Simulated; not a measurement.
A plane-wave DFT run (scalar-relativistic PAW potentials unless the input names others): input and command.

```yaml
crystal:
  lattice:
    - [3.4174464021, 0.0, 0.0]
    - [-1.7087232011, 2.9595954003, 0.0]
    - [0.0, 0.0, 5.4865954]
  atoms:
    - { symbol: sb, position: [0.3333333333, 0.6666666667, 0.25] }
    - { symbol: Sb, position: [0.6666666667, 0.3333333333, 0.75] }
basis:
  ecutwfc: 420
kpoints:
  mp_grid: { grid: [15, 15, 8] }
hamiltonian:
  xc: pbesol
scf:
  occupations: { method: gaussian, width: 0.1 }
  max_iter: 80
output:
  forces: true
  eigenvalues: true
  stress: true
```

```bash
dft run input.yaml --threads 1 --pin off --max-ram 1331MiB --backend cpu --events-out ev --progress --plain --runs-dir out
```

Question: What is wrong with this input?

Answer: The program refuses it, because of an unknown element (crystal.atoms[0].symbol: "Sb" → "sb"). With the sound run's settings it is accepted.

Abridged log:
```
Error: YAML parse error: error: line 7 column 17: `sb` is not an element symbol (H … Og, case-exact)
 --> <input>:7:17
  |
5 |     - [0.0, 0.0, 5.4865954]
6 |   atoms:
7 |     - { symbol: sb, position: [0.3333333333, 0.6666666667, 0.25] }
  |                 ^ `sb` is not an element symbol (H … Og, case-exact)
8 |     - { symbol: Sb, position: [0.6666666667, 0.3333333333, 0.75] }
9 | basis:
  |
```